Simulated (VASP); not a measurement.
Li2Se:

```
Se Li
1.0
     0.00000    3.00250    3.00250
     3.00250    0.00000    3.00250
     3.00250    3.00250    0.00000
Se Li
1 2
Direct
  0.00000 0.00000 0.00000
  0.75000 0.75000 0.75000
  0.25000 0.25000 0.25000
```

- Program: VASP 6.6.1
- Task: relaxation of cell and atoms
- Functional: PBE
- Dispersion: D3
- Potentials or basis: VASP PAW PBE potentials, release 64 (Se, Li_sv)
- Cutoff: 600 eV
- k mesh: 8 × 8 × 8
- Occupations: fermi-dirac, width 0.05 eV
- Spin: no spin polarisation

At the start: pressure -2.2 GPa; volume 18.05 Å³/atom.

Question: How do energy, volume and symmetry change on relaxing?

Answer: Over 3 steps the energy falls by 8.2 meV/atom and the volume is 16.94 Å³/atom (-6.1 %); space group Fm-3m (No. 225, to 0.05 Å).

The path:
| step | energy change (eV) | largest force (eV/Å) | pressure (GPa) | volume (Å³) |
| --- | --- | --- | --- | --- |
| 1 | 0.0000 | 0.0000 | -2.18 | 54.14 |
| 2 | -0.0194 | 0.0000 | -1.06 | 52.24 |
| 3 | -0.0245 | 0.0000 | -0.06 | 50.81 |

Final structure:
```
Se Li
1.0
     0.00000    2.93981    2.93981
     2.93981    0.00000    2.93981
     2.93981    2.93981    0.00000
Se Li
1 2
Direct
  0.00000 0.00000 0.00000
  0.75000 0.75000 0.75000
  0.25000 0.25000 0.25000
```

Caveat: the cutoff is under 1.25 times the usual one of these potentials, so pressure, stress and relaxed cells hold a basis-set (Pulay) error.

Cost: the PBE+D3 cell relaxation behind this (3 atoms in its input) took 19 s of wall time on one MPI rank of Intel Xeon 6975P-C (Granite Rapids). The command was `mpirun -np 1 vasp_std > vasp.out`. The host was shared with other jobs.
